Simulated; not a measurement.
AlN: the effect of functional

The system is AlN.

```
CELL_PARAMETERS angstrom
0.00000 2.06129 2.06129
2.06129 0.00000 2.06129
2.06129 2.06129 0.00000
ATOMIC_POSITIONS crystal
Al 0.50000 0.50000 0.50000
N 0.00000 0.00000 0.00000
```

Measurements of this composition are mostly on another form, of space group No. 186.

The cell isn't the ideal one: volume scaled by 1.04.

Alike in all runs:

| Property | Result |
| --- | --- |
| Program | unnamed code |
| Task | single point |
| Potentials or basis | all-electron LAPW, scalar-relativistic |
| Basis error allowed | 0.001 eV/atom |
| k mesh | 11 × 11 × 11 |
| Occupations | fermi-dirac, width 0.05 eV |
| Spin | no spin polarisation |

```tsv
functional	cutoff	gap on the mesh (eV)	pressure (GPa)
LDA	313 eV (chosen from the basis error)	4.05	-19.2
PBEsol	312 eV (chosen from the basis error)	?	?
r2SCAN	312 eV (chosen from the basis error)	5.04	-15.0
```

Question: What does the run with functional PBEsol give?

Answer: gap on the mesh 4.14 eV; pressure -13.2 GPa.

Caveats: an odd mesh through Γ misses points on the zone boundary, where band edges often lie.

Runs at the PBE level aren't shown here.

Wall-clock times with 2 atoms in the input: PBEsol single point, 2.8 s; LDA single point, 2.9 s; r2SCAN single point, 3.7 s. They ran on one thread of Intel Xeon 6975P-C (Granite Rapids). Each time covers all that its run computed. The hosts were shared with other jobs. The program was a development build.
